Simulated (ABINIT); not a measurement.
**K2S in ABINIT: the effect of functional**

K2S:

```
K S
1.0
     0.00000    3.70694    3.70694
     3.70694    0.00000    3.70694
     3.70694    3.70694    0.00000
K S
2 1
Direct
  0.25000 0.25000 0.25000
  0.75000 0.75000 0.75000
  0.00000 0.00000 0.00000
```

The cell is a database's computed one.

Alike in all runs:

* Program: ABINIT 10.8.3 (patched build)
* Task: band structure
* k mesh: 6 × 6 × 6
* Occupations: fermi-dirac, width 0.05 eV
* Spin: no spin polarisation

One run gave: gap on the mesh 2.75 eV; pressure 0.0 GPa. Which functional did it use?
A. PBEsol
B. LDA
C. r2SCAN

C.

```tsv
functional	potentials or basis	cutoff	gap on the mesh (eV)	pressure (GPa)
PBEsol	PseudoDojo NC SR PBEsol v0.4.1 standard	1007 eV	2.27	-0.6
LDA	JTH PAW LDA v2.0	544 eV	2.09	-1.7
r2SCAN	JTH PAW PBE v2.0	653 eV	2.75	0.0
```

Caveats: the PAW data sets were made with another functional, which shifts forces and pressure a little (some runs).

Wall-clock times with 3 atoms in the input: LDA band structure, 38 s; PBEsol band structure, 2.7 min; r2SCAN band structure, 2.9 min. They ran on 4 MPI ranks of Arm Neoverse V2. The times give a sense of scale, and aren't a controlled comparison. The hosts were shared with other jobs, which can slow a run.
